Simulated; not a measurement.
**CaCN₂: energy along a strain**

CaCN₂, R-3m, a = 3.701 Å, c = 14.714 Å (as given, not relaxed at this level: -3.6 GPa, forces to 1.34 eV/Å). The structure is a COD entry; whether it is the stable form wasn't checked. The program: PBEsol, PAW, 420 eV, Γ-centred 9×9×9 mesh on 4 atoms, Gaussian smearing 0.05 eV; no spin polarisation. Cell vectors (Å): 1.850 1.068 4.905; -1.850 1.068 4.905; 0.000 -2.137 4.905. The cell is strained by x per cent times the pattern (1 -1 0 0 0 0) in the order xx yy zz yz xz xy (engineering shears), with fractional coordinates held. y is the free energy over the start, V0 = 14.544 Å³/atom.

```
x (%) y (meV/atom)
-4.00         10.35
-3.00          5.82
-2.00          2.58
-1.00             ?
 0.00          0.00
 1.00          0.64
 2.00          2.56
 3.00          5.74
 3.50          7.81
 4.00         10.20
```

Problem. Fit y = c1 x + c2 x² + c3 x³ to the other rows, get the stiffness along the pattern, and predict the missing energy.

Solution. Least squares on the rows shown. y = −0.002700 x + 0.6422 x² − 0.001036 x³. The clamped-ion stiffness p·C·p = 2 × 6.422 eV × 160.2 / 14.544 Å³ = 141 GPa (second derivative at the start, which stands under stress). At x = -1.00 the fit asked for gives 0.65 meV/atom. The run gave 0.67 meV/atom, so the fit is 0.02 meV/atom too low, a small miss on the scale of the series.

Run times: 10 of the runs behind this (PBEsol single point; inputs of 4 atoms) took 3.5 to 7.7 s of wall time each (median 7.3 s), on one thread (processor not recorded). Launch command: `dft run input.yaml --threads 1 --pin off --max-ram 1228MiB --backend cpu --events-out ev --progress --plain --runs-dir out`. The program was a development build.
